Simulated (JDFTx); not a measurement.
Crystal: Sm.

```
Sm
1.0
     3.64400    0.00000    0.00000
    -1.82200    3.15580    0.00000
     0.00000    0.00000    5.87600
Sm
2
Cartesian
  1.8220 1.0519 4.4070
  0.0000 2.1039 1.4690
```

This isn't the form of Sm at room conditions, which is rhombohedral.

```yaml
Program: JDFTx 1.7.0 (patched build)
Task: single point
Functional: PBE
Potentials_or_basis: PseudoDojo-SR-PBE-0.4 3+ lanthanide files
Cutoff: 680 eV
Density_cutoff: 5442 eV
k_mesh: 8 × 8 × 5
Occupations: fermi-dirac, width 0.05 eV
Spin: no spin polarisation
```

On this cell: largest force under 0.003 eV/Å; band gap on the k mesh none (metal or under the smearing width).

The same run follows on a disturbed copy (atoms moved at random, drawn with an rms of 0.05 Å):

```
CELL_PARAMETERS angstrom
3.64400 0.00000 0.00000
-1.82200 3.15580 0.00000
0.00000 0.00000 5.87600
ATOMIC_POSITIONS crystal
Sm 0.68368 0.34653 0.75448
Sm 0.32108 0.65974 0.25568
```

Problem. What changes?

Solution. The energy (extrapolated to zero smearing) moves by +1.2 meV/atom; largest force 0.064 eV/Å; band gap on the k mesh none (metal or under the smearing width).

Forces in eV/Å, atoms in the order of the input:
```
Sm  -0.047 -0.041  0.012
Sm   0.047  0.041 -0.012
```

Caveats: the empty levels aren't tightly converged; the 4f electrons are frozen in the core as for a trivalent ion, so they carry no moment and show no levels.

Of two timed runs behind this (PBE single point; inputs of 2 atoms), the shorter took 49 s of wall time and the longer 4.3 min, on one thread of Arm Neoverse V1. Launch command: `jdftx -c 1 -i Sm.in -o Sm.out`. The hosts were shared with other jobs.
